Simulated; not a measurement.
SiC (Moissanite 3C):

```
Si C
1.0
     0.00000    2.17900    2.17900
     2.17900    0.00000    2.17900
     2.17900    2.17900    0.00000
Si C
1 1
Cartesian
  0.0000 0.0000 0.0000
  3.2685 3.2685 3.2685
```

Base run:

```yaml
Program: an electronic-structure code
Functional: PBE
Potentials_or_basis: all-electron LAPW, scalar-relativistic
Cutoff: 349 eV (chosen from the basis error)
Basis_error_allowed: 0.001 eV/atom
k_mesh: 10 × 10 × 10
Occupations: gaussian, width 0.022 eV
Spin: no spin polarisation
```

Its results: band gap on the k mesh 1.36 eV, indirect (least direct gap 4.55 eV); pressure 3.3 GPa.

After a change of settings the same cell gave: band gap on the k mesh 1.72 eV, indirect (least direct gap 5.06 eV); pressure -0.2 GPa. Which change was it?
A. occupations from gaussian, width 0.022 eV to fermi-dirac, width 0.05 eV
B. functional from PBE to r2SCAN; occupations from gaussian, width 0.022 eV to fermi-dirac, width 0.05 eV
C. functional from PBE to PBEsol; occupations from gaussian, width 0.022 eV to fermi-dirac, width 0.05 eV

B.

Time and hardware: 5 timed runs behind this (inputs of 2 atoms) took 7.8 to 20 s of wall time each (median 10 s), on one thread of Arm Neoverse N1 or Arm Neoverse V1. The hosts were shared, so the times are rough. The program was a development build.
